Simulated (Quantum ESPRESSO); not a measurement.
Runs of Quantum ESPRESSO 7.5 on Mn3Si. Symmetry: Fm-3m, No. 225, cubic system. Conventional cell: a = 5.722 Å, b = 5.722 Å, c = 5.722 Å, α = 90.00°, β = 90.00°, γ = 90.00°. Mn (site symmetry -43m) has 4 Mn at 2.48 Å and 4 Si at 2.48 Å as nearest neighbours. Mn (site symmetry m-3m) has 8 Mn at 2.48 Å as nearest neighbours. Si (site symmetry m-3m) is surrounded by 8 Mn at 2.48 Å. 

```csv
level,U,gap on the mesh (eV),pressure (GPa),moment (μB)
PBEsol+U,Mn d U = 5 eV,none,41.7,11.02
PBEsol+U,Mn d U = 8 eV,none,65.2,12.29
PBEsol+U,Mn d U = 4 eV,none,36.9,10.82
PBEsol+U,Mn d U = 1 eV,none,-0.6,6.89
PBEsol,-,none,(b),1.01
PBEsol+U,Mn d U = 2 eV,none,(c),(a)
PBEsol+U,Mn d U = 6 eV,none,49.8,11.50
PBEsol+U,Mn d U = 3 eV,none,26.6,10.03
```

Alike in all rows: task projected density of states; potentials or basis GBRV 1.5 PBEsol; spin collinear, ferromagnetic start; cell as given; k mesh 7 × 7 × 7; cutoff (eV) 612; smearing fermi-dirac 0.05 eV.

Task: Fill in the values left out.

Result: (a) 8.97; (b) -15.8; (c) 14.5.

Caveats: the U is typed as a test and isn't derived for this compound (some runs); the pressure on the cell as given is tens of GPa (some runs).

A gap of «none» marks a metal or a gap under the smearing width.

Timing: 8 timed runs behind this (inputs of 4 atoms) took 1.9 to 4.5 min of wall time each (median 2 min), on 2 MPI ranks of Arm Neoverse V2. The hosts were shared with other jobs, which can slow a run.
